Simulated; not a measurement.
# Step by step: MnRh, relaxation of cell and atoms

Method: DFT, r2SCAN, all-electron LAPW, scalar-relativistic.

Command: `dft run input.yaml --threads 1 --pin off --max-ram 3072MiB --backend cpu --events-out ev --progress --plain --runs-dir out` The run took about 830 s on 1 thread of a shared machine.

```yaml
crystal:
  lattice:
    - [2.7789296501, 0.0, 0.0]
    - [0.0, 2.7789296501, 0.0]
    - [0.0, 0.0, 3.56]
  atoms:
    - { symbol: Mn, position: [0.0, 0.0, 0.0], spin: 4.0 }
    - { symbol: Rh, position: [0.5, 0.5, 0.5] }
magnetization:
  spin_polarized: true
kpoints:
  mp_grid: { grid: [12, 12, 9] }
scf:
  occupations: { method: fermi_dirac, width: 0.05 }
hamiltonian:
  xc: r2scan
  pseudopotentials: { kind: all_electron, lapw: { basis_error: 0.001 } }
output:
  forces: true
  stress: true
relax:
  f_tol: 0.005
  max_steps: 80
  cell: {}
```

The run is spin-polarised from parallel moments and ends with 4.15 μB in the cell; other orders may lie lower.

The geometry is COD entry 1538826, unchecked; take it as a test cell.

Each frame lists the cell vectors (Å), then Cartesian positions (Å); symmetry keeps all forces zero. Free energies count from the first step, -161740.6360 eV.

The walk took 8 evaluations in all; steps that aren't listed are left out.

Step 1: E = 0.0 meV, P = 3.18 GPa

```
cell 2.7789 0.0000 0.0000 0.0000 2.7789 0.0000 0.0000 0.0000 3.5600
Mn    0.0000    0.0000    0.0000
Rh    1.3895    1.3895    1.7800
```

Step 2: E = -139.9 meV, P = -0.62 GPa

```
cell 2.8824 0.0000 0.0000 0.0000 2.8824 0.0000 0.0000 0.0000 3.3867
Mn    0.0000    0.0000    0.0000
Rh    1.4412    1.4412    1.6934
```

Step 3: E = -249.5 meV, P = -1.45 GPa

```
cell 2.9520 0.0000 0.0000 0.0000 2.9520 0.0000 0.0000 0.0000 3.2124
Mn    0.0000    0.0000    0.0000
Rh    1.4760    1.4760    1.6062
```

Step 4: E = -289.0 meV, P = 3.94 GPa

```
cell 2.9856 0.0000 0.0000 0.0000 2.9856 0.0000 0.0000 0.0000 3.0382
Mn    0.0000    0.0000    0.0000
Rh    1.4928    1.4928    1.5191
```

(1) How does the relaxation end?

Results:

(1) It converges, with a = 3.023 Å, b = 3.023 Å, c = 3.023 Å, α = 90.00°, β = 90.00°, γ = 90.00° (conventional cell, space group Pm-3m). The last solve (on a basis chosen afresh for the final cell, so its energy is not quite comparable) gives E = -298.5 meV, P = 0.02 GPa:
```
cell 3.0236 0.0000 0.0000 0.0000 3.0236 0.0000 0.0000 0.0000 3.0227
Mn    0.0000    0.0000    0.0000
Rh    1.5118    1.5118    1.5113
```
